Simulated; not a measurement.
Runs of the program on NbB2. The structure is hexagonal, space group P6/mmm (No. 191). Conventional cell: a = 3.086 Å, b = 3.086 Å, c = 3.306 Å, α = 90.00°, β = 90.00°, γ = 120.00°. Around Nb (site symmetry 6/mmm) lie 12 B at 2.43 Å. Around B (site symmetry -6m2) lie 3 B at 1.78 Å.

```tsv
task	level	potentials or basis	spin	U	k mesh	cutoff (eV)	smearing	hubbard projectors	double counting	other keys	mesh quality	gap on the mesh (eV)	pressure (GPa)
single point	revPBE+D3(BJ)	built-in PAW	SOC, no magnetisation	-	10 × 10 × 8	420	gaussian 0.05 eV	-	-	-	not flagged	none	(b)
single point	revPBE+U	PseudoDojo standard (PBE files)	SOC, no magnetisation	Nb d U = 4.5 eV	10 × 10 × 8	1116	gaussian 0.1 eV	atomic	fll (the default)	-	not flagged	none	-0.5
electron localisation function	HSE03	PseudoDojo stringent (PBE files)	SOC, no magnetisation	-	5 × 5 × 4	1116	methfessel-paxton 0.1 eV	-	-	-	coarse	none	3.0
computed Hubbard U	RPBE+D4+U	PseudoDojo stringent (PBE files)	collinear, random start	Nb d U = 5.3 eV	7 × 7 × 6	1116	fermi-dirac 0.025 eV	atomic	fll (the default)	-	not flagged	none	-13.5
density of states	revPBE	built-in PAW	SOC, no magnetisation	-	10 × 10 × 8	420	gaussian 0.025 eV	-	-	-	not flagged	none	9.4
electron localisation function	r2SCAN+rVV10+U	built-in PAW earlier set	off	Nb d U = 6.0 eV	10 × 10 × 8	710	tetrahedron	ortho-atomic (the default)	fll	hamiltonian.hubbard = {"sites": [{"species": "Nb", "l": "d", "u_eff": 	not flagged	none	(a)
```

Alike in all rows: cell as given.

**Question.** Fill in the values left out.

**Answer.** (a) 5.8; (b) -6.4.

Caveats: some runs use coarse meshes; pairwise dispersion overbinds metals, which lowers pressure and volume (some runs); the PAW data sets come from PBE, with cores solved anew for the run's functional, which leaves a small shift of forces and pressure (some runs); the potentials were made for another functional, which shifts forces and pressure (some runs); the U is typed as a test and isn't derived for this compound (some runs); U without spin polarisation on a metal has little footing (some runs); the thresholds are loose for stress (some runs); the magnetic or orbital state may not be the lowest (some runs).

A k mesh can miss the band edges, and rows without SOC leave out spin-orbit coupling on Nb.

A gap of «none» marks a metal or a gap under the smearing width.

Runs at the PBE level aren't shown here.

Time and hardware: 6 timed runs behind this (inputs of 3 atoms) took 2.8 to 78 s of wall time each (median 10 s), on 2 threads of Intel Xeon Platinum 8488C (Sapphire Rapids). Of these: revPBE+D3(BJ) single point with spin-orbit coupling, 2.8 s; revPBE+U single point with spin-orbit coupling, 13 s. Launch command: `dft run input.yaml --threads 2 --pin off --max-ram 5120MiB --backend cpu --events-out ev --progress --plain --runs-dir out`. This isn't a like-for-like benchmark. The hosts were shared with other jobs. The program was a development build.
